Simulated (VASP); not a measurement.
Wanted: the native input for a VASP 6.6.1 run.

```yaml
Task: single point
Functional: PBEsol
Potentials_or_basis: VASP PAW PBE potentials, release 64 (Rb_sv, Au)
Cutoff: 520 eV
k_mesh: 10 × 10 × 10
Occupations: gaussian, width 0.01 eV
Spin: no spin polarisation
Dipole_correction: no
Further_INCAR_settings: ALGO = Fast; EDIFF = 1e-06; NBANDS = 17
```

The structure of RbAu lies in POSCAR:

```
RbAu
1.0
    4.0231621816      0.0000000000      0.0000000000
    0.0000000000      4.0231621816      0.0000000000
    0.0000000000      0.0000000000      4.0231621816
Rb Au
1 1
Direct
    0.5000000000      0.5000000000      0.5000000000
    0.0000000000      0.0000000000      0.0000000000
```

One way to write it, as run:

INCAR

```
SYSTEM = RbAu
PREC = Accurate
ENCUT = 520
EDIFF = 1E-6
ISMEAR = 0
SIGMA = 0.01
LREAL = .False.
LASPH = .True.
NELM = 100
ALGO = Fast
ISIF = 2
LWAVE = .False.
LCHARG = .True.
GGA = PS
LELF = .True.
LVHAR = .True.
NBANDS = 17
```

KPOINTS

```
Automatic mesh
0
Gamma
  10 10 10
  0 0 0
```

Potentials or basis: VASP PAW PBE potentials, release 64 (Rb_sv, Au).

Launch:

```console
$ cat potpaw_PBE.64/Rb_sv/POTCAR potpaw_PBE.64/Au/POTCAR > POTCAR
$ mpirun -np 1 vasp_std > vasp.out
```

Results of the run:

```yaml
Pressure: 0.0 GPa
Band_gap_on_the_k_mesh: none (metal or under the smearing width)
```

Caveat: the PAW data sets were made with another functional, which shifts forces and pressure a little.

It took 33 s on 1 thread of AMD EPYC 9R45 96-Core Processor (Zen 5) (shared host), peak memory 0.18 GiB.
